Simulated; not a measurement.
# SnTe (F-43m): further runs

One crystal, SnTe, is run at these levels: LDA; tasks: single point, equation of state.

All numbers are computed with an electronic-structure code; they aren't measurements. Logs are shortened: lines on timing, memory, paths and dates and some standing lists are left out, and cuts for length are marked.

### 1 The structure

It takes space group F-43m (No. 216, cubic). The conventional cell has a = 7.222 Å, b = 7.222 Å, c = 7.222 Å, α = 90.00°, β = 90.00°, γ = 90.00°. Te (site symmetry -43m) is surrounded by 4 Sn at 3.13 Å. Sn (site symmetry -43m) has 4 Te at 3.13 Å as nearest neighbours.

Measurements of this composition are mostly on another form, of space group No. 225.

### 2 Single point, LDA, 44.27 Å³/atom (volume scaled by 0.94)

input.yaml

```yaml
crystal:
  lattice:
    - [0.0, 3.5374284581, 3.5374284581]
    - [3.5374284581, 0.0, 3.5374284581]
    - [3.5374284581, 3.5374284581, 0.0]
  atoms:
    - { symbol: Te, position: [0.25, 0.25, 0.25] }
    - { symbol: Sn, position: [0.0, 0.0, 0.0] }
kpoints:
  mp_grid: { grid: [7, 7, 7] }
scf:
  occupations: { method: fermi_dirac, width: 0.05 }
hamiltonian:
  xc: lda
  pseudopotentials: { kind: all_electron, lapw: { basis_error: 0.001 } }
output:
  forces: true
  stress: true
  eigenvalues: true
```

Potentials or basis: all-electron LAPW, scalar-relativistic.

Command:

```
dft run input.yaml --threads 1 --pin off --max-ram 3072MiB --backend cpu --events-out ev --progress --plain --runs-dir out
```

Log:

```text
Warning: RAYON_NUM_THREADS=1 ignored (pool sized by the plan → 1); use --threads N
LAPW: plane waves up to 7.249 Å⁻¹, error target 1.0e-3 eV per atom; small_component_spin mean_spin; Sn in spheres of 1.546 Å, 22 of its electrons in bands, Dirac shells []; Te in spheres of 1.517 Å, 24 of its electrons in bands, Dirac shells [] (how accurate: hamiltonian.pseudopotentials.lapw.basis_error, Limitations)
Engine: dft, x86_64-unknown-linux-gnu
Pseudopotentials: kind: all_electron
Pseudopotential: Te, LAPW, valence charge 24, lapw/all_electron/scalar/gaussian/Te, Koelling and Harmon's equation, gaussian nucleus
Pseudopotential: Sn, LAPW, valence charge 22, lapw/all_electron/scalar/gaussian/Sn, Koelling and Harmon's equation, gaussian nucleus
Functional definition: SPW92
  exchange = slater_x
  correlation = pw_c
Crystal: 2 atoms, lattice volume = 88.531 Å³
Basis set: ecut = 200.21558585514487 eV, 537 PW (Γ), exchange–correlation at level 2
Bands: 28, of which v1, the nominal top of the filled ones, is band 23 counted from 1 (22 counted from 0)
Symmetry: 24 space group operations
Space group: F-43m (ITA 216), of the structure as read, at distance tolerance 4.5e-5 Å
k-points: 20 of 343 (time reversal used)
Non-local potential: Te, projectors of the file, none
Non-local potential: Sn, projectors of the file, none
Initial density: superposition of atomic densities (chi_scale 0.1, normalization cell, long waves kept (reshape's long-wave potential 0.00 eV rms))
Initial wavefunctions: plane waves of lowest kinetic energy (no species holds an atomic orbital)
Functional: x = slater, c = lda
iter 1 solved again at ethr=9.73e-4 eV; its pass at ethr=1.00e-1 eV (dr2=4.48e-1 eV) is discarded
SCF iter   1: F=—  HF=-352676.600288 eV  |F-HF|=—  |Δ(HF+E_count)|=         —  Δρ=1.38e-2  dr2=4.48e-1  ethr=9.73e-4  ⟨swp⟩=2.1  Hψ=3585  notcnv=0
preconditioner: auto → none  [insulator: Δε(μ)=0.386 eV  Ē_g=8.803 eV  σ=0.050 eV  W_gap=0.95  n_scr=14 (ndim 8)  ℏωp=12.5 eV  f_vac=0.248  D(μ)=0.06/eV (n_scr^D=0)  ε∞_Penn≈3.0]
SCF iter   2: F=—  HF=-352676.493816 eV  |F-HF|=—  |Δ(HF+E_count)|=   1.06e-1  Δρ=5.81e-3  dr2=5.14e-2  ethr=9.73e-4  ⟨swp⟩=2.8  Hψ=1778  notcnv=0
SCF iter   3: F=—  HF=-352676.468431 eV  |F-HF|=—  |Δ(HF+E_count)|=   2.54e-2  Δρ=2.74e-3  dr2=1.09e-2  ethr=1.12e-4  ⟨swp⟩=2.0  Hψ=1757  notcnv=0
iter 4 solved again at ethr=6.43e-7 eV; its pass at ethr=2.37e-5 eV (dr2=2.96e-4 eV) is discarded
SCF iter   4: F=—  HF=-352676.466204 eV  |F-HF|=—  |Δ(HF+E_count)|=   2.23e-3  Δρ=5.46e-4  dr2=2.94e-4  ethr=6.43e-7  ⟨swp⟩=2.0  Hψ=2808  notcnv=0
SCF iter   5: F=—  HF=-352676.466142 eV  |F-HF|=—  |Δ(HF+E_count)|=   6.28e-5  Δρ=7.16e-5  dr2=4.08e-6  ethr=6.39e-7  ⟨swp⟩=2.0  Hψ=1664  notcnv=0
SCF iter   6: F=—  HF=-352676.466143 eV  |F-HF|=—  |Δ(HF+E_count)|=   1.20e-6  Δρ=1.06e-5  dr2=1.43e-7  ethr=8.87e-9  ⟨swp⟩=2.2  Hψ=1668  notcnv=0
SCF iter   7: F=-352676.466143 eV  HF=-352676.466143 eV  |F-HF|=3.49e-10  |Δ(HF+E_count)|=   1.69e-8  Δρ=2.37e-6  dr2=6.29e-9  ethr=3.10e-10  ⟨swp⟩=2.6  Hψ=1686  notcnv=0
SCF 1 converged in 7 iterations: F = -352676.466143 eV  dr2 = 6.29e-9
SCF converged after 7 iterations
Free energy (F): -352676.466143 eV
Harris-Foulkes:  -352676.466143 eV  (|F-HF|=3.49e-10)
Internal energy: -352676.462026 eV  (E = F + TS)
E sigma→0 (E₀):  -352676.464084 eV
Entropy (-TS):   -0.004117 eV (-2.058 meV/atom)
Fermi energy:    6.928486 eV
--- Per-component energies (eV) ---
  E_band       = -2055.348232
  E_kinetic    = 371626.800754
  E_xc         = -8985.997869
  E_electrostatic = -715317.264911  (all electrons and nuclei)
  E_smearing   = -0.004117  (= −TS)
  E_closure    = 0.000000  (closes the sum)
  E_atoms      = -352668.424347  (free atoms, spherical and without spin; not in F)
  Σ components = -352676.466143   (vs F -352676.466143, Δ=0.00e0)
  Basis errors (estimates in eV, not in F): energy 4.1e-4 per atom: plane waves 3.9e-4 (2.3e-4 summed), levels above the bands 4.3e-53, relativity 2.3e-9, radial functions 2.3e-5, core shells 2.0e-9; eigenvalues (radial functions only) 6.4e-7; not estimated: angular momenta, meshes, grids; target (lapw.basis_error) 1.0e-3; muffin-tin radii Sn 1.546 Å, Te 1.517 Å
--- Forces (eV/Å), atoms counted from 1 ---
  atom   1  Te    -0.00000000    -0.00000000     0.00000000
  atom   2  Sn     0.00000000    -0.00000000    -0.00000000
  max |Σ_I F_I| component: 2.78e-17 eV/Å
--- Stress (GPa, compression-positive) ---
       -0.793380       0.000000      -0.000000
        0.000000      -0.793380       0.000000
       -0.000000       0.000000      -0.793380
  P = ⅓ Tr σ = -0.7934 GPa (-7.934 kbar)
--- Band table (eV; the first three rows and the last of 20) ---
  k-point 0: bands = ["-151.8752", "-122.3407", "-102.0924", "-102.0924", "-102.0924", "-78.2583", "-78.2583", "-78.2583", "-29.6865", "-29.6865", "-29.6865", "-29.6825", "-29.6825", "-14.6885", "-14.6885", "-14.6885", "-14.6739", "-14.6739", "-4.9320", "1.8313", "4.9427", "4.9427", "4.9427", "7.9307", "7.9307", "7.9307", "10.8750", "13.5115"]
  k-point 1: bands = ["-151.8752", "-122.3407", "-102.0924", "-102.0924", "-102.0924", "-78.2583", "-78.2583", "-78.2583", "-29.6865", "-29.6865", "-29.6865", "-29.6825", "-29.6825", "-14.6889", "-14.6881", "-14.6881", "-14.6739", "-14.6739", "-4.8364", "1.3597", "4.8053", "4.8053", "5.0536", "8.1064", "8.1550", "8.1550", "11.5408", "12.9819"]
  k-point 2: bands = ["-151.8752", "-122.3407", "-102.0924", "-102.0924", "-102.0924", "-78.2583", "-78.2583", "-78.2583", "-29.6865", "-29.6865", "-29.6865", "-29.6824", "-29.6824", "-14.6898", "-14.6873", "-14.6873", "-14.6739", "-14.6739", "-4.5934", "0.4813", "4.5514", "4.5514", "4.9874", "8.5465", "8.5465", "9.0207", "12.2824", "12.8909"]
  k-point 19: bands = ["-151.8752", "-122.3407", "-102.0924", "-102.0924", "-102.0924", "-78.2583", "-78.2583", "-78.2583", "-29.6865", "-29.6865", "-29.6864", "-29.6825", "-29.6824", "-14.6921", "-14.6859", "-14.6847", "-14.6745", "-14.6735", "-4.0856", "-0.5735", "3.2198", "3.6657", "6.8225", "8.3641", "9.3419", "10.1660", "11.9603", "13.5004"]
```

Wall time 9.7 s (1 thread of Intel Xeon Platinum 8375C at 2.90GHz (Ice Lake), shared host); peak memory 0.3 GiB.

What came out:

* Free energy: -352676.4661 eV
* Pressure: -0.8 GPa

### 3 Single point, LDA, 45.21 Å³/atom (volume scaled by 0.96)

Changes to input.yaml since step 2:

```diff
@@ -2,5 +2,5 @@
   lattice:
-    - [0.0, 3.5374284581, 3.5374284581]
-    - [3.5374284581, 0.0, 3.5374284581]
-    - [3.5374284581, 3.5374284581, 0.0]
+    - [0.0, 3.5623407469, 3.5623407469]
+    - [3.5623407469, 0.0, 3.5623407469]
+    - [3.5623407469, 3.5623407469, 0.0]
   atoms:
```

Potentials or basis: all-electron LAPW, scalar-relativistic.

Command:

```
dft run input.yaml --threads 1 --pin off --max-ram 3072MiB --backend cpu --events-out ev --progress --plain --runs-dir out
```

Run time: 11 s. Hardware: 1 thread of Intel Xeon Platinum 8375C at 2.90GHz (Ice Lake), shared host; peak memory 0.31 GiB.

It converged, with:

* Free energy: -352676.4537 eV
* Pressure: -1.3 GPa
* Band gap on the k mesh: 0.17 eV, indirect (least direct gap 0.72 eV)

Caveat: spin-orbit coupling is left out, which moves the levels of the heavy elements; an odd mesh through Γ misses points on the zone boundary, where band edges often lie.

### 4 Single point, LDA, 46.15 Å³/atom (volume scaled by 0.98)

Changes to input.yaml since step 3:

```diff
@@ -2,5 +2,5 @@
   lattice:
-    - [0.0, 3.5623407469, 3.5623407469]
-    - [3.5623407469, 0.0, 3.5623407469]
-    - [3.5623407469, 3.5623407469, 0.0]
+    - [0.0, 3.5869093905, 3.5869093905]
+    - [3.5869093905, 0.0, 3.5869093905]
+    - [3.5869093905, 3.5869093905, 0.0]
   atoms:
```

Command:

```
dft run input.yaml --threads 1 --pin off --max-ram 3072MiB --backend cpu --events-out ev --progress --plain --runs-dir out
```

It took 11 s on 1 thread of Intel Xeon Platinum 8375C at 2.90GHz (Ice Lake), shared host; peak memory 0.3 GiB.

Results (log left out):

```yaml
Free_energy: -352676.4356 eV
Pressure: -1.8 GPa
Band_gap_on_the_k_mesh: 0.22 eV, indirect (least direct gap 0.74 eV)
```

Caveat: spin-orbit coupling is left out, which moves the levels of the heavy elements; an odd mesh through Γ misses points on the zone boundary, where band edges often lie.

### 5 Single point, LDA, 47.09 Å³/atom

Changes to input.yaml since step 4:

```diff
@@ -2,5 +2,5 @@
   lattice:
-    - [0.0, 3.5869093905, 3.5869093905]
-    - [3.5869093905, 0.0, 3.5869093905]
-    - [3.5869093905, 3.5869093905, 0.0]
+    - [0.0, 3.611146, 3.611146]
+    - [3.611146, 0.0, 3.611146]
+    - [3.611146, 3.611146, 0.0]
   atoms:
```

Command:

```
dft run input.yaml --threads 1 --pin off --max-ram 3072MiB --backend cpu --events-out ev --progress --plain --runs-dir out
```

Wall time 11 s (1 thread of Intel Xeon Platinum 8375C at 2.90GHz (Ice Lake), shared host); peak memory 0.3 GiB.

The run converged. Its results:

```
Free energy            : -352676.4122 eV
Pressure               : -2.2 GPa
Band gap on the k mesh : 0.26 eV, indirect (least direct gap 0.76 eV)
```

Caveat: spin-orbit coupling is left out, which moves the levels of the heavy elements; an odd mesh through Γ misses points on the zone boundary, where band edges often lie.

### 6 Single point, LDA, 48.03 Å³/atom (volume scaled by 1.02)

Changes to input.yaml since step 5:

```diff
@@ -2,5 +2,5 @@
   lattice:
-    - [0.0, 3.611146, 3.611146]
-    - [3.611146, 0.0, 3.611146]
-    - [3.611146, 3.611146, 0.0]
+    - [0.0, 3.6350615711, 3.6350615711]
+    - [3.6350615711, 0.0, 3.6350615711]
+    - [3.6350615711, 3.6350615711, 0.0]
   atoms:
```

Potentials or basis: all-electron LAPW, scalar-relativistic.

Command:

```
dft run input.yaml --threads 1 --pin off --max-ram 3072MiB --backend cpu --events-out ev --progress --plain --runs-dir out
```

Wall time 10 s (1 thread of Intel Xeon Platinum 8375C at 2.90GHz (Ice Lake), shared host); peak memory 0.3 GiB.

Results (log left out):

* Free energy: -352676.3842 eV
* Pressure: -2.6 GPa
* Band gap on the k mesh: 0.30 eV, indirect (least direct gap 0.78 eV)

Caveat: spin-orbit coupling is left out, which moves the levels of the heavy elements; an odd mesh through Γ misses points on the zone boundary, where band edges often lie.

### 7 Single point, LDA, 48.97 Å³/atom (volume scaled by 1.04)

Changes to input.yaml since step 6:

```diff
@@ -2,5 +2,5 @@
   lattice:
-    - [0.0, 3.6350615711, 3.6350615711]
-    - [3.6350615711, 0.0, 3.6350615711]
-    - [3.6350615711, 3.6350615711, 0.0]
+    - [0.0, 3.6586665285, 3.6586665285]
+    - [3.6586665285, 0.0, 3.6586665285]
+    - [3.6586665285, 3.6586665285, 0.0]
   atoms:
```

Command:

```
dft run input.yaml --threads 1 --pin off --max-ram 3072MiB --backend cpu --events-out ev --progress --plain --runs-dir out
```

It took 11 s on 1 thread of Intel Xeon Platinum 8375C at 2.90GHz (Ice Lake), shared host; peak memory 0.3 GiB.

Results (log left out):

- Free energy: -352676.3519 eV
- Pressure: -2.9 GPa
- Band gap on the k mesh: 0.34 eV, indirect (least direct gap 0.80 eV)

Caveat: spin-orbit coupling is left out, which moves the levels of the heavy elements; an odd mesh through Γ misses points on the zone boundary, where band edges often lie.

### 8 Single point, LDA, 49.92 Å³/atom (volume scaled by 1.06)

Changes to input.yaml since step 7:

```diff
@@ -2,5 +2,5 @@
   lattice:
-    - [0.0, 3.6586665285, 3.6586665285]
-    - [3.6586665285, 0.0, 3.6586665285]
-    - [3.6586665285, 3.6586665285, 0.0]
+    - [0.0, 3.6819707652, 3.6819707652]
+    - [3.6819707652, 0.0, 3.6819707652]
+    - [3.6819707652, 3.6819707652, 0.0]
   atoms:
```

Command:

```
dft run input.yaml --threads 1 --pin off --max-ram 3072MiB --backend cpu --events-out ev --progress --plain --runs-dir out
```

It took 13 s on 1 thread of Intel Xeon Platinum 8375C at 2.90GHz (Ice Lake), shared host; peak memory 0.3 GiB.

Results (log left out):

| Item | Value |
| --- | --- |
| Free energy | -352676.3158 eV |
| Pressure | -3.2 GPa |
| Band gap on the k mesh | 0.38 eV, indirect (least direct gap 0.81 eV) |

Caveat: spin-orbit coupling is left out, which moves the levels of the heavy elements; an odd mesh through Γ misses points on the zone boundary, where band edges often lie.

### 9 Equation of state, LDA

Potentials or basis: all-electron LAPW, scalar-relativistic.

No new run: the results of the series are fitted here.

Results:

```
Equilibrium volume : 42.99 Å³/atom (rough: see the caveat)
Bulk modulus       : 29 GPa (rough)
```

Energy against volume, from the lowest point:
| volume (Å³/atom) | energy (meV/atom) |
| --- | --- |
| 44.265 | 0.00 |
| 45.207 | 6.21 |
| 46.149 | 15.28 |
| 47.091 | 26.96 |
| 48.033 | 40.99 |
| 48.974 | 57.13 |
| 49.916 | 75.18 |

Caveat: the minimum lies near or beyond the end of the volumes run. The run has no spin-orbit coupling, so splittings on Te are missing.
